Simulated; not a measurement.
Li2Se: energy along a strain

Li2Se, Fm-3m, a = 6.005 Å (as given, not relaxed at this level: -2.6 GPa). The program: LDA, PAW, 420 eV, Γ-centred 8×8×8 mesh on 3 atoms, Gaussian smearing 0.05 eV; no spin polarisation. Cell vectors (Å): 0.000 3.002 3.002; 3.002 0.000 3.002; 3.002 3.002 0.000. The cell is strained by x per cent times the pattern (0 0 1 0 0 0) in the order xx yy zz yz xz xy (engineering shears), with fractional coordinates held. y is the free energy over the start, V0 = 18.045 Å³/atom.

```
x (%) y (meV/atom)
-6.00             ?
-4.50         -5.84
-3.00         -5.57
-1.50         -3.60
 0.00          0.00
 1.50          5.16
 3.00         11.81
 4.50         19.90
 5.25         24.46
 6.00         29.36
```

Q: Fit y = c1 x + c2 x² + c3 x³ to the other rows, get the stiffness along the pattern, and predict the missing energy.

A: Least squares on the rows shown. y = 2.9252 x + 0.34712 x² − 0.0031987 x³. The clamped-ion stiffness p·C·p = 2 × 3.471 eV × 160.2 / 18.045 Å³ = 62 GPa, which is C33 in these axes (C11 of the cubic crystal) (second derivative at the start, which stands under stress). At x = -6.00 the fit asked for gives -4.36 meV/atom. The run gave -4.33 meV/atom, so the fit is 0.03 meV/atom too low, a small miss on the scale of the series.

Time and hardware: 10 of the runs behind this (LDA single point; inputs of 3 atoms) needed 0.99 to 1.9 s of wall time each (median 1.8 s), on one thread (processor not recorded). The program was a development build.
